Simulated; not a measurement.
# Elastic constants of CsH (Fm-3m) under pressure

```
CELL_PARAMETERS angstrom
0.00000 3.12506 3.12506
3.12506 0.00000 3.12506
3.12506 3.12506 0.00000
ATOMIC_POSITIONS crystal
Cs 0.00000 0.00000 0.00000
H 0.50000 0.50000 0.50000
```

This is the zero-pressure cell. At each pressure cell and atoms are relaxed in this structure, and the constants are slopes of the stress at strains of ±0.005 with relaxed ions (the coefficients that govern stability under load). Level: PBEsol, PAW on the program's default frozen-core files (fitted under PBE), scalar-relativistic; k mesh 8×8×8, strains of ±0.005, fixed occupations, cutoff 420 eV. P is the pressure of the relaxed cell, less that of this one.

```tsv
P (GPa)	V/V₀	C11 (GPa)	C12 (GPa)	C44 (GPa)
0.00	1.0000	26.4	2.0	5.4
1.02	?	?	?	?
1.96	0.8631	46.2	2.2	4.6
3.96	0.7803	65.3	1.9	3.9
6.93	0.6995	93.0	1.3	3.4
9.94	0.6435	120.6	0.6	3.8
14.94	0.5792	166.1	-0.2	5.9
```

Question: Does the bulk modulus from the constants agree with the pressure-volume curve?

Answer: A third-order Birch-Murnaghan fit to the volumes shown (F against f, f = [(V₀/V)^(2/3) − 1]/2) gives B₀ = 10.1 GPa and B′ = 3.7. Its −V dP/dV stands beside (C11 + 2C12)/3:

```csv
P (GPa),from P(V),from the constants
0.00,10.1,10.2
1.96,16.8,16.8
3.96,23.2,23.1
6.93,32.0,31.9
9.94,40.5,40.6
14.94,53.7,55.2
```

Question: What are the pressure derivatives at zero pressure?

Answer: Slopes at V₀ of quadratic fits in −ln(V/V₀) through the first four rows shown, divided by B₀: dC11/dP = 9.3, dC12/dP = 0.3, dC44/dP = -0.6. The mean slopes up to 4.0 GPa are 9.8, 0.0, -0.4; curvature and scatter of the constants part the two. The combination (dC11/dP + 2 dC12/dP)/3 = 3.3 stands against B′.

Question: Fill the row at 1.02 GPa.

Answer: Cubic fits in −ln(V/V₀) through all rows shown give C11 = 37.2, C12 = 2.2, C44 = 5.1 GPa. Computed: V/V₀ = 0.9178, C11 (GPa) = 36.9, C12 (GPa) = 2.2, C44 (GPa) = 4.9.

Question: Does a shear stiffness soften?

Answer: C44 goes from 5.4 to 5.9 GPa; (C11 − C12)/2 goes from 12.2 to 83.2 GPa. Neither ends more than 3 % under its start, and the lattice stays mechanically stable over this range.

Caveats: no other phase was computed; many crystals of this kind change structure within this range, and rows or crossings beyond such a change describe a metastable lattice; frozen-core PAW files fitted under PBE, their cores solved anew for the functional of the run; phonons weren't checked at these pressures.

Wall times with 2 atoms in the input: PBEsol relaxation (7 runs), 3.9 to 13 s each; PBEsol elastic-constant run (7 runs), 7.5 to 12 s each. They ran on one thread of Arm Neoverse V1. Launch command: `dft run input.yaml --threads 1 --pin off --max-ram 3072MiB --backend cpu --events-out ev --progress --plain --runs-dir out`. This isn't a like-for-like benchmark. The hosts were shared, and the program was a development build.
